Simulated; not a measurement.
A plane-wave DFT run (scalar-relativistic PAW potentials unless the input names others): input and command.

```yaml
crystal:
  lattice:
    - [5.1388439163, 0.0, 0.000152024]
    - [0.0, 3.1633269074, 0.0]
    - [-0.0035506294, 0.0, 5.47677483]
  atoms:
    - { symbol: Al, position: [0.0005092108, 0.5, 0.6672773613] }
    - { symbol: Ga, position: [0.4991586999, 0.5, 0.3350559109] }
    - { symbol: Ga, position: [0.4992208388, 0.0, 0.8314630227] }
    - { symbol: Ga, position: [0.9999004377, 0.0, 0.1662035984] }
    - { symbol: "N", position: [0.1194255063, 0.5, 0.3406149946] }
    - { symbol: "N", position: [0.1173341881, 0.0, 0.8259167688] }
    - { symbol: "N", position: [0.6202602473, 0.0, 0.1661928328] }
    - { symbol: "N", position: [0.6317908811, 0.5, 0.6672765105] }
basis:
  ecutwfc: 500
  ecutrho_ratio: 2
kpoints:
  mp_grid: { grid: [6, 8, 4] }
hamiltonian:
  xc: r2scan
scf:
  occupations: { method: gaussian, width: 0.02 }
  max_iter: 60
output:
  forces: true
  eigenvalues: true
  stress: true
```

```bash
dft run input.yaml --threads 1 --pin off --max-ram 3072MiB --backend cpu --events-out ev --progress --plain --runs-dir out
```

Abridged log:
```
Pseudopotentials: kind: paw
Pseudopotential: Al, paw, valence charge 3, recommended cutoff 500 eV (meta_gga)
Pseudopotential: Ga, paw, valence charge 13, recommended cutoff 500 eV (meta_gga)
Pseudopotential: N, paw, valence charge 5, recommended cutoff 500 eV (meta_gga)
Functional definition: r2SCAN
Crystal: 8 atoms, lattice volume = 89.030 Å³
Basis set: ecut = 500 eV, 2239 PW (Γ), exchange–correlation on 128×80×144 points (64 copies of the dense FFT grid, shifted against one another)
Bands: 39, of which v1, the nominal top of the filled ones, is band 31 counted from 1 (30 counted from 0)
Symmetry: 2 space group operations
Space group: Pm (ITA 6), of the structure as read, at distance tolerance 4.5e-5 Å
k-points: 70 of 192 (time reversal used)
Initial density: superposition of atomic densities (neutral atoms: chi_scale 0, normalization atom), corrected by the library's trained network
Initial wavefunctions: pseudopotential atomic-orbital guess
Functional: x = r2scan, c = r2scan; τ floored in thin density (d = 2e-4 eV/Å³)
SCF iter   1: F=—  HF=-13457.470216 eV  |F-HF|=—  |Δ(HF+E_count)|=         —  Δρ=1.12e-2  dr2=5.21e-2  dr2_τ=4.41e-1  ethr=1.77e-3  ⟨swp⟩=6.5  Hψ=11088  notcnv=0  defer=2
SCF iter   2: F=—  HF=-13457.634377 eV  |F-HF|=—  |Δ(HF+E_count)|=   1.64e-1  Δρ=5.59e-3  dr2=1.95e-2  dr2_τ=1.66e-4  ethr=8.40e-5  ⟨swp⟩=3.0  Hψ=6147  notcnv=0  defer=216
SCF iter   3: F=—  HF=-13457.632030 eV  |F-HF|=—  |Δ(HF+E_count)|=   2.35e-3  Δρ=3.43e-3  dr2=5.15e-3  dr2_τ=1.60e-4  ethr=3.15e-5  ⟨swp⟩=2.9  Hψ=4702  notcnv=0  defer=146
automatic band count: iteration 3 solves 38 bands in place of 39: the levels show a gap, and the empty bands left out lie too high to hold charge; the band table lists the bands solved (type scf.n_extra_bands for more)
SCF iter   4: F=—  HF=-13457.631692 eV  |F-HF|=—  |Δ(HF+E_count)|=   3.38e-4  Δρ=3.20e-4  dr2=7.28e-5  dr2_τ=2.78e-5  ethr=8.31e-6  ⟨swp⟩=2.3  Hψ=3920  notcnv=0  defer=146
SCF iter   5: F=—  HF=-13457.631755 eV  |F-HF|=—  |Δ(HF+E_count)|=   6.29e-5  Δρ=1.55e-4  dr2=1.33e-5  dr2_τ=1.05e-6  ethr=1.17e-7  ⟨swp⟩=2.0  Hψ=4680  notcnv=0  defer=146
SCF iter   6: F=—  HF=-13457.631762 eV  |F-HF|=—  |Δ(HF+E_count)|=   6.77e-6  Δρ=6.23e-5  dr2=3.98e-6  dr2_τ=6.13e-7  ethr=2.15e-8  ⟨swp⟩=2.0  Hψ=4672  notcnv=0  defer=146
SCF iter   7: F=—  HF=-13457.631761 eV  |F-HF|=—  |Δ(HF+E_count)|=   8.43e-7  Δρ=1.48e-5  dr2=1.93e-7  dr2_τ=1.17e-8  ethr=6.41e-9  ⟨swp⟩=2.0  Hψ=3798  notcnv=0  defer=146
SCF iter   8: F=-13457.631761 eV  HF=-13457.631761 eV  |F-HF|=4.50e-8  |Δ(HF+E_count)|=   4.03e-8  Δρ=8.31e-6  dr2=6.62e-8  dr2_τ=3.24e-9  ethr=1.61e-10  ⟨swp⟩=8.8  Hψ=11183  notcnv=0
SCF 1 converged in 8 iterations: F = -13457.631761 eV  dr2 = 6.62e-8
SCF converged after 8 iterations
Free energy (F): -13457.631761 eV
Harris-Foulkes:  -13457.631761 eV  (|F-HF|=4.50e-8)
Internal energy: -13457.631761 eV  (E = F + TS)
E sigma→0 (E₀):  -13457.631761 eV
Fermi energy:    10.346184 eV
--- Forces (eV/Å), atoms counted from 1 ---
  atom   1  Al     0.00514501     0.00000000     0.00222260
  atom   2  Ga     0.00133724     0.00000000     0.00067341
  atom   3  Ga     0.00083079     0.00000000     0.00006646
  atom   4  Ga    -0.00151309     0.00000000    -0.00149332
  atom   5  N      0.00054217     0.00000000    -0.00120807
  atom   6  N      0.00017969     0.00000000     0.00049704
  atom   7  N     -0.00013333     0.00000000     0.00027784
  atom   8  N     -0.00591263     0.00000000    -0.00103174
--- Stress (GPa, compression-positive) ---
        0.219722       0.000000      -0.004563
        0.000000       0.197141       0.000000
       -0.004627       0.000000       0.198181
  P = ⅓ Tr σ = 0.2050 GPa (2.050 kbar)
```

Task: What is wrong with this input?

Result: The fault is a density cutoff too low for products of the waves, which reach up to 4 times the waves' cutoff (basis.ecutrho_ratio: not typed → 2, the first being the value of the sound run). Setting it back cures it. The log, from which this was withheld above, says: «Warning: basis.ecutrho_ratio = 2 (ecutrho = 1000 eV) is below the records' recommended 2000 eV» «settings of this run that can trade accuracy for cost: basis.ecutrho_ratio < 4. Do not mix this run's numbers with those of runs without the same settings; the input reference describes each key» The run converged all the same, with an energy at zero smearing 1.77 meV/atom below the reference's, pressure 0.21 GPa, largest force 0.006 eV/Å, gap on the mesh 2.89 eV, so convergence alone doesn't show that an input is right. A reference run on usual settings, whose relaxation ended at this geometry, converged, and the end of its own relaxation has pressure 0.01 GPa, largest force 0.006 eV/Å, gap on the mesh 2.89 eV.

Time: 34 s on 1 thread of Arm Neoverse V2 (shared host), peak memory 0.51 GiB.